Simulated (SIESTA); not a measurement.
PbO (Litharge):

```
CELL_PARAMETERS angstrom
3.99000 0.00000 0.00000
0.00000 3.99000 0.00000
0.00000 0.00000 5.01000
ATOMIC_POSITIONS crystal
Pb 0.50000 0.00000 0.76000
Pb 0.00000 0.50000 0.24000
O 0.50000 0.50000 0.00000
O 0.00000 0.00000 0.00000
```

Base run:

* Program: SIESTA 5.4.2
* Functional: PBE
* Potentials or basis: PseudoDojo 0.4 standard (PBE files)
* Basis: TZP (energy shift 0.002 Ry)
* Grid cutoff: 800 Ry
* Energy shift: 0.002 Ry
* k mesh: 7 × 7 × 6
* Occupations: fermi-dirac, width 0.05 eV
* Spin: no spin polarisation

Its results: band gap on the k mesh 1.41 eV, indirect (least direct gap 2.28 eV); pressure 5.0 GPa; largest force 0.375 eV/Å.

Question: The run is repeated on the same cell with these changes: functional from PBE to vdW-DF-cx; basis from TZP (energy shift 0.002 Ry) to DZP (energy shift 0.002 Ry). What comes out?

Answer: Band gap on the k mesh 1.41 eV, indirect (least direct gap 2.25 eV); pressure 2.6 GPa; largest force 0.351 eV/Å.

Several settings changed at once, so the effect can't be laid on one alone.

Caveats: semicore shells carry a single zeta, which can move pressures by several GPa and volumes by a few percent; spin-orbit coupling is left out, which as a rule narrows the gap of such compounds by several tenths of an eV; the mesh misses the band edges, which the band path finds closer together; the basis of atomic orbitals isn't converged, which shifts pressures, moduli and gaps; the potentials were made for another functional, which shifts forces and pressure (some runs).

Wall times with 4 atoms in the input: PBE band structure, 92 s on one thread of AMD EPYC 9R45 (Zen 5); vdW-DF-cx band structure, 2.6 min on one thread of Intel Xeon Platinum 8488C (Sapphire Rapids). Launch command of the longer: `siesta PbO.fdf > PbO.out 2>&1`. This isn't a like-for-like benchmark. The hosts were shared, so the times are rough.
